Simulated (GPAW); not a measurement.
Runs of GPAW 26.7.0 on K2Se. Symmetry: Fm-3m, No. 225, cubic system. Conventional cell: a = 7.676 Å, b = 7.676 Å, c = 7.676 Å, α = 90.00°, β = 90.00°, γ = 90.00°. Around Se (site symmetry m-3m) lie 8 K at 3.32 Å. K (site symmetry -43m) has 4 Se at 3.32 Å as nearest neighbours. 

| task | level | potentials or basis | k mesh | cutoff (eV) | smearing | maxiter | band path | band points | response ecut | response k mesh | gap on the mesh (eV) | pressure (GPa) |
| --- | --- | --- | --- | --- | --- | --- | --- | --- | --- | --- | --- | --- |
| band structure | PBEsol | PAW data sets generated in the run's folder for this functional, pw | 6 × 6 × 6 | 600 | fermi-dirac 0.05 eV | 150 | GXWKGLUWLK,UX | 60 | - | - | 2.06 | -0.4 |
| band structure | LDA | the program's PAW data sets (release 1.2.1) made for this functional, pw | 6 × 6 × 6 | 600 | fermi-dirac 0.05 eV | 150 | GXWKGLUWLK,UX | 60 | - | - | 1.90 | (b) |
| dielectric tensor | PBEsol | PAW data sets generated in the run's folder for this functional, pw | 5 × 5 × 5 | 450 | fermi-dirac 0.001 eV | 150 | - | - | 80 eV | 15 × 15 × 15 | 2.07 | - |
| single point | PBEsol | PAW data sets generated in the run's folder for this functional, pw | 5 × 5 × 5 | 450 | fermi-dirac 0.05 eV | 120 | - | - | - | - | 2.07 | (a) |

Alike in all rows: no spin polarisation; cell as given.

Question: Estimate the missing entries.

Answer: (a) -0.8; (b) -1.5.

Caveats: an odd mesh through Γ misses points on the zone boundary, where band edges often lie (some runs); the long-wavelength limit can be off by a per cent or two (some runs); the cutoff is short for stress and forces, so pressures can be off by a GPa or more (some runs).

A k mesh can miss the band edges, and the runs leave out spin-orbit coupling on Se.

Timing: 4 timed runs behind this (inputs of 3 atoms) took 8.4 s to 6.4 min of wall time each, on one thread of Intel Xeon 6975P-C (Granite Rapids) or Intel Xeon Platinum 8375C (Ice Lake). Among them: PBEsol single point, 8.4 s; PBEsol band structure, 73 s; LDA band structure, 99 s. The times give a sense of scale, and aren't a controlled comparison. The hosts were shared with other jobs.
